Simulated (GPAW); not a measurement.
Runs of GPAW 26.7.0 on Au. It takes space group Fm-3m (No. 225, cubic). Conventional cell: a = 4.070 Å, b = 4.070 Å, c = 4.070 Å, α = 90.00°, β = 90.00°, γ = 90.00°. Au (site symmetry m-3m) is surrounded by 12 Au at 2.88 Å. 

| level | gap on the mesh (eV) | pressure (GPa) | relaxed volume (Å³/atom) |
| --- | --- | --- | --- |
| PBEsol+D3 | none | -0.1 | 16.81 |
| PBEsol | none | 0.0 | (a) |
| PBEsol+D3(BJ)+ATM | none | 0.1 | - |
| PBEsol+D4 | none | 0.2 | 16.94 |
| PBEsol+D3(BJ) | none | 0.0 | 16.72 |

Alike in all rows: task relaxation of cell and atoms; potentials or basis PAW data sets generated in the run's folder for this functional, pw; no spin polarisation; cell relaxed; k mesh 11 × 11 × 11; cutoff (eV) 600; smearing fermi-dirac 0.05 eV.

Problem. Estimate the missing entries.

Solution. (a) 17.28.

Caveats: with this Au data set, volumes or pressures lay over 1.5 % or 2 GPa off other programs in two to four cells of ten; the real-space grid changes only in steps as the cell moves; pairwise dispersion overbinds metals, which lowers pressure and volume (some runs); the relaxation stopped at its first step, so nothing moved (some runs).

A k mesh can miss the band edges, and the runs leave out spin-orbit coupling on Au.

A gap of «none» marks a metal or a gap under the smearing width.

Timing: 5 timed runs behind this took 12 to 26 s of wall time each (median 20 s), on one thread of Arm Neoverse V2. For example: PBEsol+D3 cell relaxation, 18 s; PBEsol+D4 cell relaxation, 20 s; PBEsol+D3(BJ) cell relaxation, 25 s; PBEsol cell relaxation, 26 s. The times give a sense of scale, and aren't a controlled comparison. The hosts were shared with other jobs, which can slow a run.
